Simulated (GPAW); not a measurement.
Runs of GPAW 26.7.0 on CuI. The structure is tetragonal, space group P4/nmm (No. 129). The conventional cell has a = 4.090 Å, b = 4.090 Å, c = 6.551 Å, α = 90.00°, β = 90.00°, γ = 90.00°. I (site symmetry 4mm) is surrounded by 4 Cu at 2.65 Å. Cu (site symmetry -4m2) has 4 I at 2.65 Å and 4 Cu at 2.89 Å as nearest neighbours. Measurements of this composition are mostly on another form, of space group No. 216.

```csv
task,level,potentials or basis,k mesh,band path,band points,gap on the mesh (eV),pressure (GPa),V0 of scaled cells (Å³/atom),B0 (GPa),largest force (eV/Å)
single point,TB-mBJ,"GPAW PAW data sets for LDA (gpaw-data 1.2.1), pw",6 × 6 × 4,-,-,2.57,-,-,-,-
equation of state,PBE,"GPAW PAW data sets (gpaw-data 1.2.1), pw",7 × 7 × 4,-,-,-,-,(c),(d),-
band structure,PBEsol,"PAW data sets generated in the run's folder for this functional, pw",5 × 5 × 4,"GXMGZRAZ,XR,MA",60,1.49,-0.9,-,-,(a)
equation of state,PBEsol,"PAW data sets generated in the run's folder for this functional, pw",5 × 5 × 4,-,-,-,-,26.91,49,-
band structure,r2SCAN,"GPAW PAW data sets (gpaw-data 1.2.1), pw",5 × 5 × 4,"GXMGZRAZ,XR,MA",60,2.07,0.9,-,-,(b)
```

Alike in all rows: no spin polarisation; cell as given; cutoff (eV) 600; smearing fermi-dirac 0.05 eV.

Fill in the values left out.

(a) 0.06; (b) 0.17; (c) 28.67; (d) 39.

Caveats: with these Cu and Au data sets, volumes or pressures lay over 1.5 % or 2 GPa off other programs in two to four cells of ten (some runs); spin-orbit coupling is left out, which moves the levels of the heavy elements (some runs); this functional lacks dispersion, which binds the layers, so the pressure and a relaxed spacing across them are unreliable (some runs); the PAW data sets were made with another functional, which shifts forces and pressure a little (some runs); the cell was scaled at fixed shape and fractional positions, which overstates the stiffness of a crystal with free parameters, most of all of layers and chains (some runs); the run has no spin polarisation (some runs); a model potential gives levels but no total energy (some runs).

A k mesh can miss the band edges, and the runs leave out spin-orbit coupling on I.

Wall time of the runs with 4 atoms in the input: PBEsol band structure, 94 s; PBEsol equation of state, 3.1 min; TB-mBJ single point, 3.8 min; PBE equation of state, 4.9 min; r2SCAN band structure, 5.1 min. They ran on one thread of AMD EPYC 7R43 (Zen 3). The times give a sense of scale, and aren't a controlled comparison. The hosts were shared with other jobs.
